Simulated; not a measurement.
# HgSe (Fm-3m): convergence with k mesh

Aim: find how far k mesh must go before the results for HgSe settle, at PBE. This setting moves, with any that are tied to it; all else stays.

Program: an electronic-structure code. These are calculated values, not measurements. Logs are shortened: lines on timing, memory, paths and dates and some standing lists are left out, and cuts for length are marked.

**1. The structure**

Symmetry: Fm-3m, No. 225, cubic system. Conventional cell: a = 5.809 Å, b = 5.809 Å, c = 5.809 Å, α = 90.00°, β = 90.00°, γ = 90.00°. Hg (site symmetry m-3m) is surrounded by 6 Se at 2.90 Å. Se (site symmetry m-3m) is surrounded by 6 Hg at 2.90 Å.

Measurements of this composition are mostly on another form, of space group No. 216.

**2. With k mesh 3 × 3 × 3**

input.yaml reads:

```yaml
crystal:
  lattice:
    - [0.0, 2.904612, 2.904612]
    - [2.904612, 0.0, 2.904612]
    - [2.904612, 2.904612, 0.0]
  atoms:
    - { symbol: Hg, position: [0.0, 0.0, 0.0] }
    - { symbol: Se, position: [0.5, 0.5, 0.5] }
hamiltonian:
  xc: pbe
  pseudopotentials: { kind: paw, level: accurate }
kpoints:
  mp_grid: { grid: [3, 3, 3] }
scf:
  occupations: { method: fermi_dirac, width: 0.05 }
output:
  forces: true
  stress: true
  eigenvalues: true
```

Potentials or basis: built-in PAW earlier set.

Command:

```
$ dft run input.yaml --threads 2 --pin off --max-ram 5632MiB --backend cpu --events-out ev --progress --plain --runs-dir out
```

The log of the run:

```text
Warning: RAYON_NUM_THREADS=2 ignored (pool sized by the plan → 2); use --threads N
Engine: dft, aarch64-unknown-linux-gnu
Pseudopotentials: kind: paw, level: accurate
Pseudopotential: Hg, paw, valence charge 20, recommended cutoff 1000 eV (high), Hg.paw
Pseudopotential: Se, paw, valence charge 16, recommended cutoff 580 eV (normal), Se.paw#accurate
Functional definition: PBE
  parameter kappa = 0.804
  parameter beta = 0.06672455060314922
  exchange = pbe_x(kappa = kappa, mu = beta*pi^2/3)
  correlation = pbe_c(beta = beta)
Crystal: 2 atoms, lattice volume = 49.011 Å³
Basis set: ecut = 1000 eV, 3527 PW (Γ), exchange–correlation on 90×90×90 points (8 copies of the dense FFT grid, shifted against one another)
Bands: 22, of which v1, the nominal top of the filled ones, is band 18 counted from 1 (17 counted from 0)
Symmetry: 48 space group operations
Space group: Fm-3m (ITA 225), of the structure as read, at distance tolerance 3.7e-5 Å
k-points: 4 of 27
Non-local potential: Hg, projectors of the file, l = 0: 2, l = 1: 2, l = 2: 2, l = 3: 1
Non-local potential: Se, projectors of the file, l = 0: 3, l = 1: 3, l = 2: 3, l = 3: 2, l = 4: 1
PAW form: soft (Blöchl's): semilocal exchange-correlation on the pseudo side does not see the compensation charge
PAW one-centre angular grid: Hg, 590 points (default); XC on 64 Gauss nodes
PAW one-centre angular grid: Se, 590 points (default); XC on 64 Gauss nodes
Initial density: superposition of atomic densities (chi_scale 0.1, normalization cell, long waves kept (reshape's long-wave potential 0.00 eV rms))
Initial wavefunctions: pseudopotential atomic-orbital guess
Functional: x = pbe(κ = 0.804, μ = 0.2195149727645171), c = pbe(β = 0.06672455060314922)
SCF iter   1: F=—  HF=-19316.704512 eV  |F-HF|=—  |Δ(HF+E_count)|=         —  Δρ=3.55e-2  dr2=6.22e-1  ethr=3.10e-3  ⟨swp⟩=5.2  Hψ=387  notcnv=0
preconditioner: auto → LDOS  [insulator: Δε(μ)=1.259 eV  Ē_g=11.431 eV  σ=0.050 eV  W_gap=0.56  n_scr=14 (ndim 8)  ℏωp=22.5 eV  f_vac=0.032  D(μ)=5.88/eV (n_scr^D=64)  ε∞_Penn≈4.9  β→1.0]
SCF iter   2: F=—  HF=-19316.513759 eV  |F-HF|=—  |Δ(HF+E_count)|=   1.91e-1  Δρ=1.59e-2  dr2=1.17e-1  ethr=1.73e-3  ⟨swp⟩=2.0  Hψ=192  notcnv=0
SCF iter   3: F=—  HF=-19316.505735 eV  |F-HF|=—  |Δ(HF+E_count)|=   8.02e-3  Δρ=9.95e-3  dr2=9.21e-2  ethr=3.26e-4  ⟨swp⟩=2.0  Hψ=160  notcnv=0
SCF iter   4: F=—  HF=-19316.485546 eV  |F-HF|=—  |Δ(HF+E_count)|=   2.02e-2  Δρ=5.89e-3  dr2=2.77e-2  ethr=2.56e-4  ⟨swp⟩=2.0  Hψ=158  notcnv=0
SCF iter   5: F=—  HF=-19316.478602 eV  |F-HF|=—  |Δ(HF+E_count)|=   6.94e-3  Δρ=1.20e-3  dr2=3.49e-4  ethr=7.70e-5  ⟨swp⟩=2.2  Hψ=141  notcnv=0
SCF iter   6: F=—  HF=-19316.478627 eV  |F-HF|=—  |Δ(HF+E_count)|=   2.44e-5  Δρ=3.42e-4  dr2=5.27e-5  ethr=9.68e-7  ⟨swp⟩=2.0  Hψ=180  notcnv=0
SCF iter   7: F=—  HF=-19316.478733 eV  |F-HF|=—  |Δ(HF+E_count)|=   1.07e-4  Δρ=4.37e-5  dr2=9.48e-7  ethr=1.46e-7  ⟨swp⟩=2.0  Hψ=143  notcnv=0
SCF iter   8: F=-19316.478733 eV  HF=-19316.478733 eV  |F-HF|=4.03e-8  |Δ(HF+E_count)|=   3.56e-7  Δρ=1.09e-5  dr2=7.02e-8  ethr=2.78e-10  ⟨swp⟩=4.5  Hψ=476  notcnv=0
SCF 1 converged in 8 iterations: F = -19316.478733 eV  dr2 = 7.02e-8
SCF converged after 8 iterations
Free energy (F): -19316.478733 eV
Harris-Foulkes:  -19316.478733 eV  (|F-HF|=4.03e-8)
Internal energy: -19316.427768 eV  (E = F + TS)
E sigma→0 (E₀):  -19316.453251 eV
Entropy (-TS):   -0.050966 eV (-25.483 meV/atom)
Fermi energy:    10.505508 eV
--- Per-component energies (eV) ---
  E_band       = -798.150084
  E_kinetic    = 1150.829192
  E_local      = -7562.297255  (includes V_loc(G=0)·N_el)
  E_nonlocal   = 1608.882494
  E_hartree    = 2393.016367
  E_xc         = -539.035727
  E_vxc        = -466.997228  (∫ρ·V_xc dr)
  E_paw        = -11775.806309  (= ΣΔE_a, less E_core_relax)
  E_vpaw       = -314.597241  (= ΣTr[D̂ρ^β], less what the cores' own moments, if any, meet on the grid)
  E_core_relax = -0.000011  (the energy of the cores' relaxation)
  E_aug_tail   = 0.000058  (compensation charges beyond the density's cutoff)
  E_ewald      = -4592.016578
  E_smearing   = -0.050966  (= −TS)
  E_closure    = -0.000000  (closes the sum)
  Σ components = -19316.478733   (vs F -19316.478733, Δ=0.00e0)
--- Forces (eV/Å), atoms counted from 1 ---
  atom   1  Hg    -0.00000000     0.00000000     0.00000000
  atom   2  Se     0.00000000    -0.00000000     0.00000000
  max |Σ_I F_I| component: 1.38e-28 eV/Å
--- Stress (GPa, compression-positive) ---
        1.917915      -0.000000      -0.000000
       -0.000000       1.917915      -0.000000
        0.000000      -0.000000       1.917915
  P = ⅓ Tr σ = 1.9179 GPa (19.179 kbar)
--- Band table (eV) ---
  k-point 0: bands = ["-103.7384", "-52.0985", "-52.0985", "-52.0985", "-36.6835", "-36.6835", "-36.6830", "-36.6830", "-36.6830", "-2.6294", "4.2980", "4.2980", "4.3147", "4.3147", "4.3147", "9.2102", "9.6425", "9.6425", "9.6425", "19.7973", "19.7973", "19.7973"]
  k-point 1: bands = ["-103.7384", "-52.0991", "-52.0986", "-52.0986", "-36.6834", "-36.6834", "-36.6830", "-36.6829", "-36.6829", "-1.9740", "3.9504", "3.9504", "3.9702", "4.4916", "4.4916", "5.9276", "10.4676", "10.4676", "13.1455", "15.4252", "16.5065", "16.5065"]
  k-point 2: bands = ["-103.7384", "-52.0991", "-52.0987", "-52.0987", "-36.6835", "-36.6834", "-36.6831", "-36.6829", "-36.6829", "-1.9623", "4.1201", "4.1749", "4.3950", "4.5230", "4.5230", "6.9990", "8.7233", "8.7233", "10.4668", "17.1367", "17.8442", "19.5286"]
  k-point 3: bands = ["-103.7384", "-52.0991", "-52.0990", "-52.0987", "-36.6835", "-36.6834", "-36.6830", "-36.6829", "-36.6829", "-1.7025", "4.0139", "4.0299", "4.3452", "4.5672", "4.6768", "6.2117", "7.4777", "9.7386", "11.9281", "16.3061", "17.7042", "18.2171"]
```

Wall time 1.2 s (2 threads of Arm Neoverse V1, shared host); peak memory 0.4 GiB.

What came out:

- Free energy: -19316.4787 eV
- Pressure: 1.9 GPa
- Band gap on the k mesh: none (metal or under the smearing width)

**3. With k mesh 4 × 4 × 4**

input.yaml, as its differences from that of step 2:

```diff
@@ -12,3 +12,3 @@
 kpoints:
-  mp_grid: { grid: [3, 3, 3] }
+  mp_grid: { grid: [4, 4, 4] }
 scf:
```

Potentials or basis: built-in PAW earlier set.

Command:

```
$ dft run input.yaml --threads 2 --pin off --max-ram 5632MiB --backend cpu --events-out ev --progress --plain --runs-dir out
```

It took 1.6 s on 2 threads of Arm Neoverse V1, shared host; peak memory 0.42 GiB.

Results:

```yaml
Free_energy: -19316.8662 eV
Pressure: 0.4 GPa
Band_gap_on_the_k_mesh: none (metal or under the smearing width)
```

**4. With k mesh 5 × 5 × 5**

input.yaml, as its differences from that of step 3:

```diff
@@ -12,3 +12,3 @@
 kpoints:
-  mp_grid: { grid: [4, 4, 4] }
+  mp_grid: { grid: [5, 5, 5] }
 scf:
```

Command:

```
$ dft run input.yaml --threads 2 --pin off --max-ram 5632MiB --backend cpu --events-out ev --progress --plain --runs-dir out
```

Wall time 1.7 s (2 threads of Arm Neoverse V1, shared host); peak memory 0.43 GiB.

What came out:

| Property | Result |
| --- | --- |
| Free energy | -19316.9184 eV |
| Pressure | -0.3 GPa |
| Band gap on the k mesh | none (metal or under the smearing width) |

**5. With k mesh 6 × 6 × 6**

input.yaml, as its differences from that of step 4:

```diff
@@ -12,3 +12,3 @@
 kpoints:
-  mp_grid: { grid: [5, 5, 5] }
+  mp_grid: { grid: [6, 6, 6] }
 scf:
```

Command:

```
$ dft run input.yaml --threads 2 --pin off --max-ram 5632MiB --backend cpu --events-out ev --progress --plain --runs-dir out
```

Run time: 2.2 s. Hardware: 2 threads of Arm Neoverse V1, shared host; peak memory 0.45 GiB.

What came out:

| Property | Result |
| --- | --- |
| Free energy | -19316.9060 eV |
| Pressure | -0.6 GPa |
| Band gap on the k mesh | none (metal or under the smearing width) |

**6. With k mesh 7 × 7 × 7**

input.yaml, as its differences from that of step 5:

```diff
@@ -12,3 +12,3 @@
 kpoints:
-  mp_grid: { grid: [6, 6, 6] }
+  mp_grid: { grid: [7, 7, 7] }
 scf:
```

Potentials or basis: built-in PAW earlier set.

Command:

```
$ dft run input.yaml --threads 2 --pin off --max-ram 5632MiB --backend cpu --events-out ev --progress --plain --runs-dir out
```

Run time: 2.5 s. Hardware: 2 threads of Arm Neoverse V1, shared host; peak memory 0.46 GiB.

It converged, with:

```
Free energy            : -19316.9179 eV
Pressure               : -0.4 GPa
Band gap on the k mesh : none (metal or under the smearing width)
```

**7. With k mesh 9 × 9 × 9**

input.yaml, as its differences from that of step 6:

```diff
@@ -12,3 +12,3 @@
 kpoints:
-  mp_grid: { grid: [7, 7, 7] }
+  mp_grid: { grid: [9, 9, 9] }
 scf:
```

Command:

```
$ dft run input.yaml --threads 2 --pin off --max-ram 5632MiB --backend cpu --events-out ev --progress --plain --runs-dir out
```

It took 3.7 s on 2 threads of Arm Neoverse V1, shared host; peak memory 0.48 GiB.

The run converged. Its results:

- Free energy: -19316.9249 eV
- Pressure: -0.5 GPa
- Band gap on the k mesh: none (metal or under the smearing width)

**8. With k mesh 11 × 11 × 11**

input.yaml, as its differences from that of step 7:

```diff
@@ -12,3 +12,3 @@
 kpoints:
-  mp_grid: { grid: [9, 9, 9] }
+  mp_grid: { grid: [11, 11, 11] }
 scf:
```

Command:

```
$ dft run input.yaml --threads 2 --pin off --max-ram 5632MiB --backend cpu --events-out ev --progress --plain --runs-dir out
```

Wall time 5.5 s (2 threads of Arm Neoverse V1, shared host); peak memory 0.53 GiB.

Results (log left out):

```yaml
Free_energy: -19316.9211 eV
Pressure: -0.4 GPa
Band_gap_on_the_k_mesh: none (metal or under the smearing width)
```

**9. With k mesh 13 × 13 × 13**

input.yaml, as its differences from that of step 8:

```diff
@@ -12,3 +12,3 @@
 kpoints:
-  mp_grid: { grid: [11, 11, 11] }
+  mp_grid: { grid: [13, 13, 13] }
 scf:
```

Potentials or basis: built-in PAW earlier set.

Command:

```
$ dft run input.yaml --threads 2 --pin off --max-ram 5632MiB --backend cpu --events-out ev --progress --plain --runs-dir out
```

Run time: 7.9 s. Hardware: 2 threads of Arm Neoverse V1, shared host; peak memory 0.6 GiB.

The run converged. Its results:

| Item | Value |
| --- | --- |
| Free energy | -19316.9170 eV |
| Pressure | -0.4 GPa |
| Band gap on the k mesh | none (metal or under the smearing width) |

**10. Result**

```
      k mesh  energy less the tightest run, at zero smearing (meV/atom)  pressure (GPa)  SCF cycles  CPU time (s)  peak memory (GiB)
   3 × 3 × 3                                                     229.52            1.92           8             2                0.4
   4 × 4 × 4                                                      25.81            0.35           8           2.9               0.42
   5 × 5 × 5                                                       1.85           -0.35           7             3               0.43
   6 × 6 × 6                                                       7.40           -0.60           7             4               0.45
   7 × 7 × 7                                                       0.24           -0.35           7           4.6               0.46
   9 × 9 × 9                                                      -4.20           -0.52           7             7               0.48
11 × 11 × 11                                                      -2.48           -0.41           7            11               0.53
13 × 13 × 13                                                       0.00           -0.41           7            15                0.6
```

Against the tightest run, the pressure stays within 0.1 GPa from 11 × 11 × 11 on. Not settled before the last step: the energy (to 1 meV/atom). Meshes of other sizes hit other points, so gaps and Fermi surfaces needn't settle smoothly. The tightest run that finished is the yardstick and may itself not be fully converged.
